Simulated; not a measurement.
Run times of several calculations on TlPH2O4

Cell: 32 atoms, space group P2_1/c, a = 6.516 Å, b = 4.518 Å, c = 14.308 Å, α = 90.00°, β = 91.76°, γ = 90.00°.

All runs are DFT with the program on 1 thread of Intel Xeon 6975P-C (Granite Rapids) (x86_64; 16 cores open to the job, memory cap 3.0 GiB, no GPU), a shared host.

Problem. Rank the runs by wall time, shortest first.
A. single point, PBE, 420 eV, 3×5×2 k-points, smearing 0.02 eV
B. single point at relaxed positions, PBE with spin–orbit coupling, 420 eV, 3×5×2 k-points, smearing 0.02 eV
C. single point at relaxed positions, r2SCAN, 500 eV, 3×5×2 k-points, smearing 0.02 eV
D. relaxation of the ions, PBE, 420 eV, 3×5×2 k-points, smearing 0.02 eV

Solution. A (37 s, 0.98 GiB), C (62 s, 1.7 GiB), D (3 min, 1 GiB), B (5.1 min, 2.5 GiB).
